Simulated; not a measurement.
## ScCuO2: convergence with k mesh

Input of the first run (k mesh 3 × 3 × 3); the others differ in this setting and in those tied to it:

Contents of input.yaml:

```yaml
crystal:
  lattice:
    - [1.60775, 0.9282348953, 5.6963333333]
    - [-1.60775, 0.9282348953, 5.6963333333]
    - [0.0, -1.8564697906, 5.6963333333]
  atoms:
    - { symbol: Cu, position: [0.0, 0.0, 0.0] }
    - { symbol: Sc, position: [0.5, 0.5, 0.5] }
    - { symbol: O, position: [0.8948, 0.8948, 0.8948] }
    - { symbol: O, position: [0.1052, 0.1052, 0.1052] }
hamiltonian:
  xc: lda
  pseudopotentials: { kind: paw }
kpoints:
  mp_grid: { grid: [3, 3, 3] }
scf:
  occupations: { method: gaussian, width: 0.1 }
output:
  forces: true
  stress: true
  eigenvalues: true
```

Potentials or basis: built-in PAW.

The run is started by

```sh
$ dft run input.yaml --threads 2 --pin off --max-ram 5632MiB --backend cpu --events-out ev --progress --plain --runs-dir out
```

Hardware: 2 threads of Intel(R) Xeon(R) Processor @ 2.50GHz (Skylake/Cascade Lake) (shared host).

```
      k mesh  energy less the tightest run, at zero smearing (meV/atom)  pressure (GPa)  largest force (eV/Å)  gap on the mesh (eV)  SCF cycles  CPU time (s)  peak memory (GiB)
   3 × 3 × 3                                                       0.43           -8.08                 0.658                 2.382           8           2.1               0.33
   4 × 4 × 4                                                       2.47           -7.77                 0.659                 2.072           8           2.8               0.34
   5 × 5 × 5                                                       0.12           -7.87                 0.661                 2.238           8           3.4               0.35
   6 × 6 × 6                                                       0.04           -7.86                 0.660                 2.078           8           4.3               0.38
   7 × 7 × 7                                                       0.00           -7.87                 0.660                 2.177           8             6               0.38
   9 × 9 × 9                                                      -0.01           -7.87                 0.660                 2.143           8           9.7               0.42
11 × 11 × 11                                                       0.00           -7.87                 0.660                 2.124           8            17               0.46
13 × 13 × 13                                                       0.00           -7.87                 0.660                 2.112           8            25               0.54
16 × 16 × 16                                                       0.00           -7.87                 0.660                 2.079           8            42               0.69
```

Against the tightest run, the energy stays within 1 meV/atom from 5 × 5 × 5 on; the pressure stays within 0.1 GPa from 4 × 4 × 4 on; the largest force stays within 0.005 eV/Å from 3 × 3 × 3 on. Not settled before the last step: the gap on the mesh (to 0.01 eV). Meshes of other sizes hit other points, so gaps and Fermi surfaces needn't settle smoothly. The tightest run that finished is the yardstick and may itself not be fully converged.

Caveat, for the tightest run too: the pressure holds a Pulay correction of +0.7 GPa for the finite cutoff; the PAW data sets come from PBE, with cores solved anew for the run's functional, which leaves a small shift of forces and pressure.
